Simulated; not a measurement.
**CdS: the effect of functional**

The system is CdS.

```
Cd S
1.0
     0.00000    2.71603    2.71603
     2.71603    0.00000    2.71603
     2.71603    2.71603    0.00000
Cd S
1 1
Cartesian
  0.0000 0.0000 0.0000
  2.7160 2.7160 2.7160
```

Measurements of this composition are mostly on another form, of space group No. 186.

The cell isn't the ideal one: volume scaled by 0.96.

Alike in all runs:

- Program: an electronic-structure code
- Task: single point
- Potentials or basis: all-electron LAPW, scalar-relativistic
- Basis error allowed: 0.001 eV/atom
- k mesh: 8 × 8 × 8
- Occupations: fermi-dirac, width 0.05 eV
- Spin: no spin polarisation

**Question.** One run gave: gap on the mesh 0.76 eV; pressure 1.0 GPa. Which functional did it use?
A. LDA
B. PBEsol
C. r2SCAN

**Answer.** C.

```csv
functional,cutoff,gap on the mesh (eV),pressure (GPa)
LDA,211 eV (chosen from the basis error),none,-4.2
PBEsol,211 eV (chosen from the basis error),0.14,-1.5
r2SCAN,210 eV (chosen from the basis error),0.76,1.0
```

A k mesh can miss the band edges.

A gap of «none» marks a metal or a gap under the smearing width.

Runs at the PBE level aren't shown here.

Wall times with 2 atoms in the input: LDA single point, 2.8 s; PBEsol single point, 3 s; r2SCAN single point, 4.1 s. They ran on one thread of Intel Xeon 6975P-C (Granite Rapids). The times give a sense of scale, and aren't a controlled comparison. The hosts were shared, and the program was a development build.
